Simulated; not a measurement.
## MnBr2: band structure with PBEsol

Crystal: MnBr2.

```
Br Mn
1.0
     3.82000    0.00000    0.00000
    -1.91000    3.30822    0.00000
     0.00000    0.00000    6.19000
Br Mn
2 1
Direct
  0.66667 0.33333 0.75000
  0.33333 0.66667 0.25000
  0.00000 0.00000 0.00000
```

```json
{"Program": "unnamed code", "Task": "band structure", "Functional": "PBEsol", "Potentials or basis": "all-electron LAPW, scalar-relativistic", "Cutoff": "216 eV (chosen from the basis error)", "Basis error allowed": "0.002 eV/atom", "k mesh": "8 × 8 × 5", "Occupations": "fermi-dirac, width 0.05 eV", "Spin": "collinear spin, ferromagnetic start", "Starting moments": "[0.0, 0.0, 4.0] μB"}
```

| Property | Result |
| --- | --- |
| Pressure | -1.4 GPa |
| Largest force | 0.399 eV/Å |
| Band gap on the k mesh | 1.36 eV, indirect (least direct gap 1.44 eV) |
| Band gap along the path | 1.35 eV, indirect (least direct gap 1.44 eV) |
| Net moment | 5.00 μB per cell |
| Absolute moment | 5.00 μB per cell |
| Site moments | Br +0.12; Mn +4.55 μB |

Forces in eV/Å, atoms in the order of the input:
```
Br   0.000  0.000  0.399
Br   0.000  0.000 -0.399
Mn   0.000  0.000  0.000
```

Stress tensor (GPa, compression positive):
```
-1.34  0.00  0.00
 0.00 -1.34  0.00
 0.00  0.00 -1.52
```

Levels at the corners of the path, in eV from the valence-band top:
Spin up:
```tsv
point	band 31	band 32	band 33	band 34	band 35	band 36	band 37	band 38	band 39	band 40
Γ	-1.47	-1.47	-1.34	-0.14	-0.14	2.64	4.48	7.71	7.71	9.81
M	-2.32	-2.09	-1.91	-0.40	-0.08	4.07	5.16	6.48	7.66	8.33
K	-2.13	-1.75	-1.75	-0.79	-0.79	4.13	7.31	7.31	7.93	8.90
Γ	-1.47	-1.47	-1.34	-0.14	-0.14	2.64	4.48	7.71	7.71	9.81
A	-1.93	-1.60	-1.60	0.00	0.00	4.17	4.48	7.50	7.50	8.77
L	-2.36	-2.09	-1.93	-0.33	-0.26	3.68	4.86	6.68	7.49	8.55
H	-2.13	-1.89	-1.89	-0.24	-0.24	5.03	5.96	5.96	7.96	8.65
A	-1.93	-1.60	-1.60	0.00	0.00	4.17	4.48	7.50	7.50	8.77
```
Spin down:
```tsv
point	band 28	band 29	band 30	band 31	band 32	band 33
Γ	-1.32	-1.32	-1.20	1.75	1.75	1.86
M	-2.55	-2.49	-2.26	1.35	2.22	2.29
K	-2.88	-2.75	-2.75	1.98	2.17	2.17
Γ	-1.32	-1.32	-1.20	1.75	1.75	1.86
A	-2.24	-1.45	-1.45	1.74	1.74	1.86
L	-2.48	-2.25	-2.20	1.37	2.22	2.29
H	-3.31	-2.19	-2.19	2.02	2.11	2.11
A	-2.24	-1.45	-1.45	1.74	1.74	1.86
```

Run time: 34 s on 4 threads of Intel(R) Xeon(R) Processor @ 2.50GHz (Skylake/Cascade Lake), with other jobs on the host, peak memory 0.61 GiB.

Caveat: the cell's inner coordinates are idealised or old, which leaves forces on the atoms; this functional lacks dispersion, which binds the layers, so the pressure and a relaxed spacing across them are unreliable. Expect the measured gap to be larger: semilocal functionals such as PBEsol lack the derivative discontinuity.
